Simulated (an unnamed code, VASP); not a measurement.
## One calculation of MgSb, two programs

File INCAR:

```
SYSTEM = MgSb
PREC     = Accurate       ! precision mode
ENCUT    = 520            ! plane-wave cutoff, eV
EDIFF    = 1E-6           ! SCF threshold, eV
ISMEAR   = 0              ! smearing method
SIGMA    = 0.15           ! smearing width, eV
LREAL    = .False.        ! projectors in reciprocal space
LASPH    = .True.         ! aspherical terms in the spheres
NELM     = 60             ! most SCF steps
ALGO     = Fast           ! electronic algorithm
ISIF     = 2              ! what is computed and relaxed
LWAVE    = .False.        ! write WAVECAR
LCHARG   = .False.        ! write CHGCAR
GGA      = CA             ! functional
NBANDS   = 10             ! bands
```

KPOINTS

```
Automatic mesh
0
Gamma
  15 15 12
  0 0 0
```

File POSCAR:

```
MgSb
1.0
    3.5115525329      0.0000000000      0.0000000000
   -1.7557762665      3.0410937002      0.0000000000
    0.0000000000      0.0000000000      4.1211494000
Mg Sb
1 1
Direct
    0.0000000000      0.0000000000      0.0000000000
    0.6666666667      0.3333333333      0.5000000000
```

Input for the unnamed code:

```yaml
crystal:
  lattice:
    - [3.5115525329, 0.0, 0.0]
    - [-1.7557762665, 3.0410937002, 0.0]
    - [0.0, 0.0, 4.1211494]
  atoms:
    - { symbol: Mg, position: [0.0, 0.0, 0.0] }
    - { symbol: Sb, position: [0.6666666667, 0.3333333333, 0.5] }
basis:
  ecutwfc: 420
kpoints:
  mp_grid: { grid: [15, 15, 12] }
hamiltonian:
  xc: lda
scf:
  occupations: { method: gaussian, width: 0.15 }
output:
  forces: true
  stress: true
  eigenvalues: true
```

Change from the starting cell: strain -0.050 along x and y, -0.050 along z, atoms carried along.

Alike in both runs: task single point; functional LDA; k mesh 15 × 15 × 12; occupations gaussian, width 0.15 eV; no spin polarisation.

|  | VASP | unnamed code |
| --- | --- | --- |
| version | VASP 6.6.1 | unnamed code |
| potentials or method | VASP PAW LDA potentials, release 64 (Mg, Sb) | scalar-relativistic, plane waves, PAW |
| plane-wave cutoff (eV) | 520 | 420 |
| valence electrons in the cell | 7 | 25 |

The unnamed code gave:

- gap on the k mesh at the Fermi level (eV): none
- pressure (GPa): 5.2
- largest component of the traceless stress (GPa): 1.07

Q: Estimate VASP's values.

A: gap on the k mesh at the Fermi level (eV): none; pressure (GPa): 5.2; largest component of the traceless stress (GPa): 1.18.

A gap of «none» marks a metal or a gap that the smearing closes. The two sets of potentials don't hold the same shells in valence.

The runs have no spin-orbit coupling, so splittings on Sb are missing.
